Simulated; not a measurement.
# TaO$_{2}$: a faulty run and its cure

Someone meant to compute TaO$_{2}$ with PBEsol, plane waves and PAW and wrote this input.

```yaml
crystal:
  lattice:
    - [5.007146, 0.0, 0.0]
    - [0.0, 5.007146, 0.0]
    - [0.0, 0.0, 2.876101]
  atoms:
    - { symbol: Ta, position: [0.0, 0.0, 0.5] }
    - { symbol: Ta, position: [0.5, 0.5, 0.0] }
    - { symbol: O, position: [0.714724, 0.285276, 0.5] }
    - { symbol: O, position: [0.285276, 0.714724, 0.5] }
    - { symbol: O, position: [0.214724, 0.214724, 0.0] }
    - { symbol: O, position: [0.785276, 0.785276, 0.0] }
basis:
  ecutwfc: 420
kpoints:
  mp_grid: { grid: [8, 8, 12] }
hamiltonian:
  xc: pbesol
scf:
  occupations: { method: gaussian, width: 0.1 }
  max_iter: 2
output:
  forces: true
  stress: true
  eigenvalues: true
```

Command:

```bash
dft run input.yaml --threads 1 --pin off --max-ram 2560MiB --backend cpu --events-out ev --progress --plain --runs-dir out
```

From the log (HF is the Harris–Foulkes energy, dr2 the density residual in eV):

```text
Pseudopotential: Ta, paw, valence charge 13, recommended cutoff 420 eV (normal)
Pseudopotential: O, paw, valence charge 6, recommended cutoff 420 eV (normal)
Crystal: 6 atoms, lattice volume = 72.108 Å³
Basis set: ecut = 420 eV, 1413 PW (Γ), exchange–correlation on 72×72×40 points (8 copies of the dense FFT grid, shifted against one another)
Bands: 31, of which v1, the nominal top of the filled ones, is band 25 counted from 1 (24 counted from 0)
Symmetry: 16 space group operations
Space group: P42/mnm (ITA 136), of the structure as read, at distance tolerance 4.2e-5 Å
k-points: 105 of 768
PAW frozen core: Ta, regenerated for the run's functional, and the local potential with it (the file was generated under x = pbe(κ = 0.804, μ = 0.2195), c = pbe(β = 0.0667))
PAW frozen core: O, regenerated for the run's functional, and the local potential with it (the file was generated under x = pbe(κ = 0.804, μ = 0.2195), c = pbe(β = 0.0667))
Initial density: superposition of atomic densities, corrected by the library's trained network
SCF iter   1: HF=-21862.021905 eV  Δρ=1.70e-2  dr2=1.62e-1
SCF iter   2: HF=-21862.001470 eV  Δρ=1.23e-2  dr2=6.44e-2
Error: did not converge after 2 iterations: dr2 = 6.44e-2 (threshold 1.00e-7), under the density mixer `msr1`, which `scf.mixing.algorithm: auto` chose by the deck's other keys (type `scf.mixing.algorithm: msr1` to keep it); raise `scf.max_iter`, which need not help a stalled SCF …
```

Task: Which fault does the input hold?
A. Lattice vectors converted from bohr twice
B. A total moment locked at a wrong value
C. No empty bands beside a smearing
D. Plain mixing at a large step in a long cell
E. Too few SCF iterations allowed

Result: E. The limit came before the density residual met its threshold. The cure is a higher or no limit.

The change to the input:

```diff
 scf:
-  max_iter: 2
```

With the mended input the run converges and gives a largest force of 0.183 eV/Å, a pressure of -8.28 GPa.

The mended run took 9.8 s on 1 thread of Oxide Virtual Turin-like Processor (Zen 5), with other jobs on the host, peak memory 0.48 GiB.